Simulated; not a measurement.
Crystal: SnSeS.

```xyz
3
Lattice="3.7602 0.0000 0.0000 -1.8801 3.2564 0.0000 0.0000 0.0000 6.3640" Properties=species:S:1:pos:R:3 pbc="T T T"
Sn    0.0000    2.1710    0.0487
Se    0.0000    0.0000    4.8221
S     1.8801    1.0855    1.4933
```

The cell comes from a database or a generator and needn't be the stable form of this composition.

Base run:

| Quantity | Value |
| --- | --- |
| Program | unnamed code |
| Functional | PBEsol |
| Potentials or basis | built-in PAW |
| Cutoff | 420 eV (not typed: the program's choice for these potentials) |
| k mesh | 8 × 8 × 4 |
| Occupations | fermi-dirac, width 0.05 eV |
| Spin | no spin polarisation |

Its results: band gap on the k mesh 0.93 eV, indirect (least direct gap 1.32 eV); pressure -0.7 GPa; largest force 0.051 eV/Å.

Task: The run is repeated on the same cell with these changes: functional from PBEsol to r2SCAN; cutoff from 420 eV (not typed: the program's choice for these potentials) to 500 eV (not typed: the program's choice for these potentials). What comes out?

Result: Band gap on the k mesh 1.29 eV, indirect (least direct gap 1.75 eV); pressure -0.1 GPa; largest force 0.017 eV/Å.

r2SCAN gives the wider gap, since meta-GGAs in the generalised Kohn-Sham scheme recover part of the derivative discontinuity.

Caveats: spin-orbit coupling is left out, which moves the levels of the heavy elements; the PAW data sets come from PBE, with cores solved anew for the run's functional, which leaves a small shift of forces and pressure; this functional lacks dispersion, which binds the layers, so the pressure and a relaxed spacing across them are unreliable (some runs).

Wall times with 3 atoms in the input: PBEsol band structure, 11 s; r2SCAN band structure, 18 s. They ran on one thread of Intel Xeon at 2.3 GHz. Launch command: `dft run input.yaml --threads 1 --pin off --max-ram 3584MiB --backend cpu --events-out ev --progress --plain --runs-dir out`. This isn't a like-for-like benchmark. The hosts were shared, and the program was a development build.
